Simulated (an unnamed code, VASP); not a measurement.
## Ga35HN36 (V_Ga-H): VASP beside the unnamed code

Wanted: the spread between two codes on one cell, functional and k mesh. The cell is taken from a series of runs on this material, whose earlier steps may have relaxed, scaled, displaced or heated it; both programs get it as it stands.

Calculated with the unnamed code; plane waves, with VASP 6.6.1 beside it; r2SCAN.

**1. Starting point**

The cell holds 72 atoms: 35 Ga, 36 N and 1 H. Its edges and angles: a = 9.550 Å, b = 9.550 Å, c = 10.368 Å, α = 90.0°, β = 90.0°, γ = 120.0°. It derives from GaN (GaN (P6_3mc)). Nearest the centre at fractional (0.444, 0.556, 0.500): H72 at 0.98 Å, N56 at 2.00 Å, N40 at 2.05 Å, N52 at 2.11 Å, N55 at 2.16 Å, Ga5 at 3.15 Å, Ga6 at 3.16 Å, Ga2 at 3.16 Å.

Coordinates:

```cif
data_structure
_symmetry_space_group_name_H-M 'P 1'
_symmetry_Int_Tables_number 1
_cell_length_a 9.5498
_cell_length_b 9.5498
_cell_length_c 10.3677
_cell_angle_alpha 90.000
_cell_angle_beta 90.000
_cell_angle_gamma 120.000
_cell_volume 818.84
loop_
_atom_site_label
_atom_site_type_symbol
_atom_site_fract_x
_atom_site_fract_y
_atom_site_fract_z
_atom_site_occupancy
Ga1 Ga 0.22233 0.11127 0.24946 1
Ga2 Ga 0.11275 0.22456 0.49920 1
Ga3 Ga 0.22175 0.11087 0.74976 1
Ga4 Ga 0.11071 0.22232 0.99983 1
Ga5 Ga 0.22402 0.44502 0.25200 1
Ga6 Ga 0.11421 0.55672 0.50013 1
Ga7 Ga 0.21785 0.44187 0.74817 1
Ga8 Ga 0.11089 0.55597 0.99983 1
Ga9 Ga 0.22232 0.77757 0.24948 1
Ga10 Ga 0.11084 0.88935 0.49959 1
Ga11 Ga 0.22197 0.77766 0.75002 1
Ga12 Ga 0.11099 0.88937 0.99989 1
Ga13 Ga 0.55588 0.11175 0.24966 1
Ga14 Ga 0.44186 0.22124 0.49995 1
Ga15 Ga 0.55590 0.11128 0.74939 1
Ga16 Ga 0.44383 0.22194 0.99928 1
Ga17 Ga 0.55517 0.44485 0.24832 1
Ga18 Ga 0.55729 0.44198 0.74848 1
Ga19 Ga 0.44380 0.55533 0.99813 1
Ga20 Ga 0.55553 0.77729 0.24697 1
Ga21 Ga 0.44205 0.88934 0.49993 1
Ga22 Ga 0.55755 0.78186 0.74944 1
Ga23 Ga 0.44394 0.88974 0.99967 1
Ga24 Ga 0.88991 0.11199 0.25007 1
Ga25 Ga 0.77797 0.22285 0.49899 1
Ga26 Ga 0.88889 0.11137 0.74945 1
Ga27 Ga 0.77769 0.22282 0.99987 1
Ga28 Ga 0.88985 0.44514 0.24985 1
Ga29 Ga 0.77882 0.55832 0.50089 1
Ga30 Ga 0.88907 0.44438 0.74953 1
Ga31 Ga 0.77811 0.55614 0.99944 1
Ga32 Ga 0.88907 0.77777 0.24928 1
Ga33 Ga 0.77946 0.88958 0.50011 1
Ga34 Ga 0.88918 0.77804 0.75020 1
Ga35 Ga 0.77832 0.88991 0.99975 1
N36 N 0.22123 0.11052 0.43780 1
N37 N 0.11164 0.22230 0.18754 1
N38 N 0.22172 0.11125 0.93782 1
N39 N 0.11017 0.22084 0.68791 1
N40 N 0.21027 0.43883 0.43550 1
N41 N 0.11194 0.55588 0.18766 1
N42 N 0.22100 0.44418 0.93777 1
N43 N 0.11070 0.55606 0.68829 1
N44 N 0.22159 0.77845 0.43792 1
N45 N 0.11131 0.88884 0.18805 1
N46 N 0.22200 0.77828 0.93807 1
N47 N 0.11100 0.88868 0.68806 1
N48 N 0.55510 0.11034 0.43811 1
N49 N 0.44414 0.22172 0.18705 1
N50 N 0.55553 0.11154 0.93764 1
N51 N 0.44373 0.22093 0.68787 1
N52 N 0.56526 0.43499 0.43271 1
N53 N 0.44484 0.55565 0.18691 1
N54 N 0.55583 0.44424 0.93781 1
N55 N 0.44411 0.55522 0.70793 1
N56 N 0.55825 0.78434 0.43569 1
N57 N 0.44475 0.88928 0.18779 1
N58 N 0.55573 0.77897 0.93836 1
N59 N 0.44412 0.88910 0.68775 1
N60 N 0.88740 0.10991 0.43822 1
N61 N 0.77819 0.22264 0.18821 1
N62 N 0.88852 0.11159 0.93779 1
N63 N 0.77778 0.22234 0.68771 1
N64 N 0.88901 0.44552 0.43829 1
N65 N 0.77860 0.55605 0.18726 1
N66 N 0.88879 0.44478 0.93782 1
N67 N 0.77872 0.55619 0.68841 1
N68 N 0.88907 0.77850 0.43784 1
N69 N 0.77832 0.88938 0.18785 1
N70 N 0.88881 0.77841 0.93812 1
N71 N 0.77819 0.88906 0.68803 1
H72 H 0.49604 0.66591 0.46553 1
```

**2. The unnamed code: single point, r2SCAN**

The unnamed code runs on its PAW soft_1 files.

With cell and atoms fixed, the geometry can't cause a difference; cores, projectors, grids and the points listed under the comparison can.

File input.yaml:

```yaml
crystal:
  checkpoint: "../q0_M2.relax.run"
  host: checkpoint
basis:
  ecutwfc: 500
  xc_grid: 2
hamiltonian:
  xc: r2scan
  pseudopotentials: { kind: paw, paw: { folder: soft_1 } }
kpoints:
  mp_grid: { grid: [2, 2, 2], shift: [0.5, 0.5, 0.5] }
magnetization:
  spin_polarized: true
  initial_magnetization: 2
  spin_locking: { lock_magnetization: hard }
scf:
  occupations: { method: fixed }
  max_iter: 100
output:
  forces: true
  charged_corrections:
    epsilon: [5.83, 5.83, 6.02]
    static_epsilon: [10.1, 10.1, 11.19]
    defect_position: [0.444444, 0.555556, 0.499553]
  eigenvalues: true
  eigenstates: { localisation: true }
  efg: {}
checkpoint:
  read: "../q0_M2.relax.run"
  write: "../q0_M2.semi.run"
  compress: false
  write_wavefunctions: false
  write_every: 100000
```

The run is started by

```bash
$ dft run input.yaml --threads 32 --pin off --max-ram 84787MiB --backend cuda --events-out ev --progress --plain --runs-dir out --max-vram 78GiB
```

Numbers of over 12 decimals in the logs are rounded to 6 here.

Output:

```text
Warning: This run holds its total moment fixed (magnetization.spin_locking.lock_magnetization: hard) and mixes its density by anderson or broyden (scf.mixing.algorithm, typed or taken by auto). Slabs with a fixed moment have converged under broyden above another state at the same moment, at the default mixing steps and at smaller ones, and under scf.lower_state_search: standard, light or off a state that such a mixer
crystal.checkpoint: the structure is that of <dir>, a `relax` run, at its step 6: its result, under r2scan at a charge of 0 e; 72 atoms read, 0 with a starting moment; crystal.structure_sha256 for this input is
Engine: dft, aarch64-unknown-linux-gnu
Pseudopotentials: kind: paw
Pseudopotential: Ga, paw, valence charge 13, recommended cutoff 500 eV (meta_gga), soft_1/Ga.paw
Pseudopotential: N, paw, valence charge 5, recommended cutoff 500 eV (meta_gga), soft_1/N.paw
Pseudopotential: H, paw, valence charge 1, recommended cutoff 500 eV (meta_gga), soft_1/H.paw
Functional definition: r2SCAN
  parameter k0 = 0.174
  parameter k1 = 0.065
  parameter a1 = 4.9479
  exchange = r2scan_x(k0 = k0, k1 = k1, a1 = a1)
  correlation = r2scan_c
device memory: the entry about to start is reckoned to put 25.0 GiB on a device that reports 172.3 GiB free (of which the cap on the GPU budget leaves the run 78.0 GiB)
GPU FFT provider: cuFFT
GPU libraries: cuBLAS 13.8.1, cuFFT 12.4.0, cuSOLVER 12.3.2
GPU matrix products: emulated (plane waves: as basis.precision tells), large ones in fixed point in workspaces of 1.00 GiB
Crystal: 72 atoms, lattice volume = 818.845 Å³
Basis set: ecut = 500 eV, 20899 PW (Γ), exchange–correlation on 144×144×160 points (8 copies of the dense FFT grid, shifted against one another)
Bands: 391, of which v1, the nominal top of the filled ones, is band 318 counted from 1 (317 counted from 0)
Symmetry: 1 space group operations
Space group: P1 (ITA 1), of the structure as read, at distance tolerance 9.4e-5 Å
Magnetic group: BNS 1.1 (UNI 1), of the structure as read, at distance tolerance 9.4e-5 Å
k-points: 4 of 8 (time reversal used)
Non-local potential: Ga, projectors of the file, l = 0: 2, l = 1: 2, l = 2: 3, l = 3: 1
Non-local potential: N, projectors of the file, l = 0: 2, l = 1: 2, l = 2: 1
Non-local potential: H, projectors of the file, l = 0: 2, l = 1: 1
PAW form: soft (Blöchl's): semilocal exchange-correlation on the pseudo side does not see the compensation charge
PAW frozen core: Ga, regenerated for the run's functional (the file was generated under x = pbe(κ = 0.804, μ = 0.219515), c = pbe(β = 0.066725))
PAW frozen core: N, regenerated for the run's functional (the file was generated under x = pbe(κ = 0.804, μ = 0.219515), c = pbe(β = 0.066725))
PAW one-centre angular grid: Ga, 590 points (default); XC on 160 Gauss nodes
PAW one-centre angular grid: N, 302 points (default); XC on 160 Gauss nodes
PAW one-centre angular grid: H, 302 points (default); XC on 160 Gauss nodes
Initial density: read from a saved state, or passed on in memory by an earlier SCF of this step, an earlier step, the calling program or the single point that the run made first
Stability of the state it starts from, as read at its close in the collinear treatment: not read, because the mixer in use, unlike msr1, does not test its closes by its own steps (another_mixer); its run was given moments
Starting moments: Σ|m| = 2 μB on 72 of 72 sites; this step starts from the density that it was given
Initial wavefunctions: pseudopotential atomic-orbital guess — the wavefunctions supplied were not used: k-point sampling differs
GPU buffer pool allocated for 414720 grid points (all kernels)
GPU transforms: local potential: pruned to the plane-wave sphere, on 72×72×75; band sums: pruned to the plane-wave sphere, on 72×72×80
Functional: x = r2scan, c = r2scan; τ floored in thin density (d = 2e-4 eV/Å³)
iter 1 solved again at ethr=5.36e-6 eV; its pass at ethr=3.10e-3 eV (dr2=3.41e-2 eV) is discarded
SCF iter   1: F=—  HF=-146570.699395 eV  |Δ(HF+E_count)|=         —  Δρ=1.44e-3 (↑1.21e-3 ↓1.44e-3)  dr2=3.54e-2  dr2_τ=6.61e-4  dr2_m=1.32e-3  M=2.000 μB ∫|m|=2.375 μB  Hψ=15210
preconditioner: auto → Resta (q_TF=auto, 2.616 Å⁻¹)  ε∞=4.5  [insulator: Δε(μ)=0.644 eV  Ē_g=17.443 eV  n_scr=236 (ndim 8)  ℏωp=32.7 eV  f_vac=0.015  ε∞_Penn≈4.5]
spin=Collinear: Resta preconditioning applied to the charge; magnetization (m = ρ↑ − ρ↓) channel mixes plain (no charge-response kernel on spin).
SCF iter   2: F=—  HF=-146570.700008 eV  |Δ(HF+E_count)|=   6.13e-4  Δρ=1.02e-3 (↑8.49e-4 ↓1.02e-3)  dr2=2.08e-2  dr2_τ=1.15e-4  dr2_m=3.75e-4  M=2.000 μB ∫|m|=2.373 μB  Hψ=4880  κ⁻¹=1.0e0(r=1)
SCF iter   3: F=—  HF=-146570.700179 eV  |Δ(HF+E_count)|=   1.71e-4  Δρ=5.42e-4 (↑5.42e-4 ↓4.93e-4)  dr2=5.56e-3  dr2_τ=5.88e-5  dr2_m=4.53e-5  M=2.000 μB ∫|m|=2.372 μB  Hψ=5000  κ⁻¹=3.0e-1(r=2)
SCF iter   4: F=—  HF=-146570.703070 eV  |Δ(HF+E_count)|=   2.89e-3  Δρ=5.40e-4 (↑2.89e-4 ↓5.40e-4)  dr2=3.70e-3  dr2_τ=6.26e-5  dr2_m=3.86e-4  M=2.000 μB ∫|m|=2.372 μB  Hψ=4872  κ⁻¹=2.9e-2(r=3)
SCF iter   5: F=—  HF=-146570.705058 eV  |Δ(HF+E_count)|=   1.99e-3  Δρ=3.65e-4 (↑2.55e-4 ↓3.65e-4)  dr2=1.90e-3  dr2_τ=1.87e-5  dr2_m=9.86e-5  M=2.000 μB ∫|m|=2.372 μB  Hψ=4880  κ⁻¹=9.7e-3(r=4)
SCF iter   6: F=—  HF=-146570.697885 eV  |Δ(HF+E_count)|=   7.17e-3  Δρ=1.26e-4 (↑1.23e-4 ↓1.26e-4)  dr2=2.81e-4  dr2_τ=3.43e-6  dr2_m=7.25e-6  M=2.000 μB ∫|m|=2.371 μB  Hψ=5008  κ⁻¹=1.7e-3(r=5)
SCF iter   7: F=—  HF=-146570.697969 eV  |Δ(HF+E_count)|=   8.39e-5  Δρ=6.64e-5 (↑4.49e-5 ↓6.64e-5)  dr2=8.92e-5  dr2_τ=9.24e-7  dr2_m=4.86e-6  M=2.000 μB ∫|m|=2.371 μB  Hψ=4982  κ⁻¹=3.2e-4(r=6)
SCF iter   8: F=—  HF=-146570.700359 eV  |Δ(HF+E_count)|=   2.39e-3  Δρ=3.33e-5 (↑2.74e-5 ↓3.33e-5)  dr2=2.35e-5  dr2_τ=3.69e-7  dr2_m=1.48e-6  M=2.000 μB ∫|m|=2.371 μB  Hψ=5132  κ⁻¹=2.3e-4(r=7)
SCF iter   9: F=—  HF=-146570.700366 eV  |Δ(HF+E_count)|=   7.28e-6  Δρ=2.21e-5 (↑1.68e-5 ↓2.21e-5)  dr2=7.69e-6  dr2_τ=1.32e-7  dr2_m=5.28e-7  M=2.000 μB ∫|m|=2.371 μB  Hψ=4934  κ⁻¹=1.5e-4(r=8)
SCF iter  10: F=—  HF=-146570.700368 eV  |Δ(HF+E_count)|=   1.95e-6  Δρ=1.37e-5 (↑1.24e-5 ↓1.37e-5)  dr2=2.99e-6  dr2_τ=3.15e-8  dr2_m=9.37e-8  M=2.000 μB ∫|m|=2.371 μB  Hψ=5004  κ⁻¹=3.3e-5(r=8)
SCF iter  11: F=—  HF=-146570.700369 eV  |Δ(HF+E_count)|=   1.07e-6  Δρ=6.28e-6 (↑5.71e-6 ↓6.28e-6)  dr2=5.38e-7  dr2_τ=7.00e-9  dr2_m=2.38e-8  M=2.000 μB ∫|m|=2.371 μB  Hψ=5103  κ⁻¹=4.5e-5(r=8)
SCF iter  12: F=—  HF=-146570.700369 eV  |Δ(HF+E_count)|=   1.24e-7  Δρ=2.30e-6 (↑1.67e-6 ↓2.30e-6)  dr2=8.05e-8  dr2_τ=1.02e-9  dr2_m=6.94e-9  M=2.000 μB ∫|m|=2.371 μB  Hψ=15055  κ⁻¹=2.4e-5(r=8)
SCF iter  13: F=-146570.700369 eV  HF=-146570.700369 eV  |Δ(HF+E_count)|=   4.74e-9  Δρ=1.19e-6 (↑1.04e-6 ↓1.19e-6)  dr2=2.58e-8  dr2_τ=1.97e-10  dr2_m=6.36e-10  M=2.000 μB ∫|m|=2.371 μB  Hψ=8082
SCF 1 converged in 13 iterations: F = -146570.700369 eV  dr2 = 2.58e-8
  greatest PAW one-centre occupation: 0.994 electrons in one spin orbital (limit 2), on the Ga atom at site 1 (counted from 0), in its partial waves of l = 2
this state was not tested for a lower state beside it, because the mixer in use, unlike msr1, does not test its closes by its own steps (another_mixer; see scf.mixing.algorithm and scf.lower_state_search)
SCF converged after 13 iterations
Magnetization: 2.0000 μB (319.0000 up, 317.0000 down)
Absolute magnetization: 2.3747 μB (∫|ρ↑−ρ↓|, with the PAW one-centre terms)
Spin contamination: 0.0229 ħ² per cell (⟨S²⟩ above its minimum at these occupations)
Per-site moments (μB) at R_I (Å): [(3.077368954051703e-5, 0.801415), (0.00032374, 0.781008), (0.000782124, 0.798248), (0.0084572, 0.801415), (-1.1878699747549618e-5, 0.800759), (0.000498979, 0.802072), (0.000678729, 0.802041), (-0.00213269, 0.796969), (0.00130935, 0.786
Free energy (F): -146570.700369 eV
Harris-Foulkes:  -146570.700369 eV  (|F-HF|=5.62e-9)
Internal energy: -146570.700369 eV  (E = F + TS)
E sigma→0 (E₀):  -146570.700369 eV
Fermi energy:    9.261501 (↑ 9.031625, ↓ 9.261501) eV
--- Per-component energies (eV) ---
  E_band       = -698.049476
  E_kinetic    = 8558.596877
  E_local      = -51471.584234  (includes V_loc(G=0)·N_el)
  E_nonlocal   = -1816.639924
  E_hartree    = 32303.203108
  E_xc         = -4120.319828
  E_vxc        = -4993.364284  (∫ρ·V_xc dr)
  E_paw        = -75084.757516  (= ΣΔE_a)
  E_vpaw       = -15854.300912  (= ΣTr[D̂ρ^β])
  E_aug_tail   = 0.000730  (compensation charges beyond the density's cutoff)
  E_vtau       = 272.829959  (kinetic-family band-sum trace: ∫τ·v_τ [+ j·A + Jᵃ·Aᵃ] dr)
  E_ewald      = -54915.277961
  E_core_change = -23.921620  (= ΣΔE_core)
  E_smearing   = -0.000000  (= −TS)
  E_closure    = 0.000000  (closes the sum)
  Σ components = -146570.700369   (vs F -146570.700369, Δ=0.00e0)
--- Forces (eV/Å), atoms counted from 1 ---
  atom   1  Ga    -0.00365911     0.00087469     0.00037746
  atom   2  Ga     0.05157722    -0.04533787     0.04471666
  atom   3  N     -0.01362691     0.00679022     0.00210805
  atom   4  N     -0.01165709     0.00524333     0.01904632
  atom   5  Ga    -0.00179781     0.00192285     0.00419250
  atom   6  Ga     0.00381332     0.00831497    -0.00277135
  [... 66 more lines of this table ...]
  max |Σ_I F_I| component: 1.17e-2 eV/Å
--- PAW observables at the nuclei: V_zz in 10²¹ V/m², potentials from the cell's mean, atoms counted from 1 ---
  atom   1  Ga V_zz =    +0.520340   η = 0.5095   by run symmetry: allowed
            electrostatic potential = -4134.931183 V   contact ρ = 191344.832269 e/Å³   contact ρ_s (e/Å³): all electrons -0.023902, valence -0.023534
  atom   2  Ga V_zz =    -3.809550   η = 0.2432   by run symmetry: allowed
            electrostatic potential = -4135.079689 V   contact ρ = 191344.884719 e/Å³   contact ρ_s (e/Å³): all electrons -0.447175, valence -0.439019
  atom   3  N  V_zz =    +0.163649   η = 0.6968   by run symmetry: allowed
            electrostatic potential = -517.572031 V   contact ρ = 1412.216776 e/Å³   contact ρ_s (e/Å³): all electrons -0.016767, valence -0.014844
  [... 138 more lines of this table ...]
--- Band table (eV; the first three rows and the last of 8) ---
  k-point 0 ↑: bands = ["-7.5425", "-7.3413", "-7.2153", "-7.1812", "-7.0642", "-6.9726", "-6.9208", "-6.8323", "-6.8048", "-6.7707", "-6.7193", "-6.6997", "-6.6847", "-6.6698", "-6.6651", "-6.6583", 
  k-point 1 ↑: bands = ["-7.5429", "-7.3407", "-7.2153", "-7.1747", "-7.0778", "-6.9726", "-6.9141", "-6.8313", "-6.8047", "-6.7621", "-6.7226", "-6.7023", "-6.6873", "-6.6740", "-6.6662", "-6.6576", 
  k-point 2 ↑: bands = ["-7.6149", "-7.3844", "-7.2068", "-7.0785", "-6.9819", "-6.9463", "-6.8951", "-6.8394", "-6.8075", "-6.7839", "-6.7638", "-6.7439", "-6.7291", "-6.6797", "-6.6696", "-6.6514", 
  k-point 3 ↓: bands = ["-7.5766", "-7.3691", "-7.1560", "-7.0540", "-6.9307", "-6.9107", "-6.8648", "-6.8167", "-6.7736", "-6.7563", "-6.7359", "-6.7267", "-6.6747", "-6.6541", "-6.6394", "-6.6198",
```

Elapsed: 9.8 s, on 1 × NVIDIA GB200 (shared by up to 2 runs) with 32 threads of Arm Neoverse V2, shared host; peak memory 2.8 GiB.

[end of part 1 of 2]

[Lines on the potential files, build, host, timing and source positions are cut from VASP's logs without a mark.]

[Logs are printed without paths, hosts, clocks, repeated set-up lines and the standing remarks that a program may print on its own settings, such as how far it seeks lower states.]

[Hosts, paths, dates, database ids (printed as entryN), source tags and the programs' standing remarks are cut or masked in the printed files.]

[VASP runs that did not converge can be left out without a line of their own.]
